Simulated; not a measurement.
The elements of this relaxed trial crystal are hidden behind letters.

```
lattice vectors (Å)
   0.0000    2.2211    2.2211
   2.2211    0.0000    2.2211
   2.2211    2.2211    0.0000
fractional positions
X 0.5000 0.5000 0.5000
Z 0.2500 0.2500 0.2500
```

Level of theory: DFT PBE, scalar-relativistic, plane waves, PAW. Settings of the last relaxation (2-atom cell): 420 eV, 22×22×22 k points, Gaussian smearing of 0.10 eV, collinear spin.

* Space group: F-43m (No. 216)
* Conventional cell: a = 4.442 Å
* Volume per atom: 10.96 Å³
* Density: 4.92 g/cm³
* Energy over the elements: −0.84 eV/atom
* Gap on the 22×22×22 mesh of the 2-atom cell: 0 eV (a metal)
* Net moment per atom: 0.37 μB

Energies are uncorrected and count from the elements' standard states at the same level.

**Question.** X is a d-block element of period 4 and Z is a p-block element of period 2. Which elements are they?

**Answer.** X = V, Z = N, so the formula is VN, here in the zinc blende type. Density times volume gives a mean mass of 4.92 × 10.96/1.6605 = 32.5 u per atom, and this set has 32.5 u. Among the elements that the hints allow, noble gases aside, only these give it. V has 4 N at 1.92 Å; around N lie 4 V at 1.92 Å.

The magnetic state reached may not be the lowest. A structure relaxed within its symmetry needn't be a true minimum. Another cell of VN relaxed alike but without spin, in P-6m2 (a Materials Project cell), lies 0.32 eV/atom lower, so this cell isn't the stable form at this level.

Wall-clock times with 2 atoms in the input, where recorded: PBE single point, 8 s; PBE cell relaxation (3 runs), 24 s to 2.7 min each. They ran on one thread of Intel Xeon Platinum 8259CL (Skylake/Cascade Lake). Launch command: `dft run input.yaml --threads 1 --pin off --max-ram 2560MiB --backend cpu --events-out ev --progress --plain --runs-dir out`. The times give a sense of scale, and aren't a controlled comparison. The hosts were shared, and the program was a development build.
